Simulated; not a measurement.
## Calculated ²⁷Al NMR of the central transition for LiAlSi2H2O7

Cell: a Materials Project structure (computed, not necessarily an observed phase), taken as it stands.

```cif
data_structure
_symmetry_space_group_name_H-M 'P 1'
_symmetry_Int_Tables_number 1
_cell_length_a 4.9921
_cell_length_b 7.7057
_cell_length_c 8.6997
_cell_angle_alpha 114.408
_cell_angle_beta 90.092
_cell_angle_gamma 90.052
_cell_volume 304.74
loop_
_atom_site_label
_atom_site_type_symbol
_atom_site_fract_x
_atom_site_fract_y
_atom_site_fract_z
_atom_site_occupancy
Li1 Li 0.86897 0.12467 0.30061 1
Li2 Li 0.36689 0.85383 0.68835 1
Al3 Al 0.87435 0.06299 0.62023 1
Al4 Al 0.36718 0.09319 0.09997 1
Si5 Si 0.30152 0.51382 0.10874 1
Si6 Si 0.37508 0.93733 0.38050 1
Si7 Si 0.80255 0.49709 0.89669 1
Si8 Si 0.86733 0.90300 0.89354 1
H9 H 0.67544 0.46286 0.48559 1
H10 H 0.79644 0.45746 0.32010 1
H11 H 0.17355 0.51365 0.51590 1
H12 H 0.29921 0.52921 0.68394 1
O13 O 0.32995 0.56709 0.59114 1
O14 O 0.18636 0.95764 0.91318 1
O15 O 0.83428 0.67454 0.84156 1
O16 O 0.73961 0.94122 0.73654 1
O17 O 0.89129 0.30689 0.73995 1
O18 O 0.19729 0.97123 0.54838 1
O19 O 0.24292 0.04237 0.26847 1
O20 O 0.70912 0.02686 0.07017 1
O21 O 0.33450 0.33595 0.15773 1
O22 O 0.98691 0.53684 0.06469 1
O23 O 0.39486 0.70614 0.26988 1
O24 O 0.67820 0.01918 0.43845 1
O25 O 0.48583 0.49089 0.94500 1
O26 O 0.83062 0.41363 0.40889 1
```

Sites (sets of like atoms) are named by element and the number of their first atom in this list.

All values are calculated (DFT, PBEsol, plane waves and PAW, scalar-relativistic, 420 eV cutoff, Γ-centred 5×3×3 k-points, Fermi–Dirac smearing 0.02 eV), not measured.

²⁷Al has I = 5/2 and Q = 146.6 mb (Pyykkö 2018); at 11.7 T its Larmor frequency is ν₀ = 129.9 MHz. Only the quadrupole interaction is simulated: positions count from each site's isotropic chemical shift, and J coupling is left out, as are shift anisotropy and dipolar coupling, which fast spinning averages.

Q: Give C_Q, η, the quadrupolar product P_Q = |C_Q|(1 + η²/3)^½, the second-order isotropic shift and the breadth of the pattern (fast magic-angle spinning) for each Al site.

A: 

```csv
site,first shell,C_Q (MHz),η,P_Q (MHz),δ_QIS (ppm),breadth (kHz)
Al3,4 O at 1.73–1.77 Å,-3.17,0.37,3.24,-3.72,1.12
Al4,4 O at 1.73–1.78 Å,-3.24,0.47,3.35,-4.00,1.21
```

δ_QIS = −(ν_Q²/30ν₀²)[I(I+1) − 3/4](1 + η²/3) × 10⁶ ppm with ν_Q = 3|C_Q|/[2I(2I−1)]; it falls as 1/B₀² in ppm, and the breadth as 1/B₀ in kHz.

The run took 2.5 min of wall time (2.5 min of CPU time) and 0.79 GiB at its peak, on 1 thread of Intel Xeon Processor @ 2.50GHz (Skylake/Cascade Lake) (x86_64; 62 cores open to the job, memory cap 3.0 GiB, no GPU), a shared host with a load of 0.9 a core.
